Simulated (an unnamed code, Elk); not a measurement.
**AgO: Kohn–Sham core eigenvalues**

```
Ag O
1.0
     0.00000    2.40800    2.40800
     2.40800    0.00000    2.40800
     2.40800    2.40800    0.00000
Ag O
1 1
Direct
  0.00000 0.00000 0.00000
  0.75000 0.75000 0.75000
```

Atoms are numbered in the order listed.

Conventional cell: a = 4.816 Å, b = 4.816 Å, c = 4.816 Å, α = 90.00°, β = 90.00°, γ = 90.00°. Ag (atom 1) has 4 O at 2.09 Å as nearest neighbours. O (atom 2) has 4 Ag at 2.09 Å as nearest neighbours.

The geometry is COD entry 7109246, unchecked; take it as a test cell.

Theory: DFT, PBE, all-electron APW+lo, Dirac cores, scalar-relativistic bands in Elk 11.2.3 with local patches.

Settings: a Γ-centred 10×10×10 k mesh, Fermi–Dirac smearing of 0.0136 eV, R·Kmax = 8 on the mean sphere radius, lmax = 10, no spin polarisation; the unnamed code's LAPW agrees with Elk's plain run of this crystal in finding no gap (where the two part, Elk's levels and gaps are left out).

Levels are Kohn–Sham eigenvalues in eV below the Fermi level. Cores are solved by the Dirac equation on point nuclei, without Breit or QED terms; the bands are scalar-relativistic. These are initial-state values: measured binding energies are usually larger (except deep s levels of the heaviest atoms), while splittings and shifts carry over better.

Ag1 (sphere radius 2.13 bohr, 44.74 e inside): 1s 25312.2, 2s 3722.7, 2p1/2 3459.2, 2p3/2 3283.8, 3s 679.37, 3p1/2 574.54, 3p3/2 543.60, 3d3/2 358.08, 3d5/2 351.85
O2 (sphere radius 1.47 bohr, 6.67 e inside): 1s 506.19

(1) What are the spin–orbit splittings of the core shells of Ag1?

Shifts from these values (positive: deeper below the Fermi level) under changes of the run:

```json
{"change": "volume scaled by 1.05", "Ag1 1s (eV)": "-0.11", "Ag1 3d5/2 (eV)": "-0.13", "O2 1s (eV)": "-0.11"}
{"change": "volume scaled by 0.95", "Ag1 1s (eV)": "+0.12", "Ag1 3d5/2 (eV)": "+0.15", "O2 1s (eV)": "+0.12"}
{"change": "functional LDA", "Ag1 1s (eV)": "-31.61", "Ag1 3d5/2 (eV)": "+0.23", "O2 1s (eV)": "-3.87"}
```

Answers

(1) 2p 175.4 eV, 3p 30.9 eV, 3d 6.2 eV.

Wall time of the runs with 2 atoms in the input: unnamed code, 26 s. They ran on one thread of Arm Neoverse V2 (where recorded). Some hosts were shared, and the unnamed code was a development build.
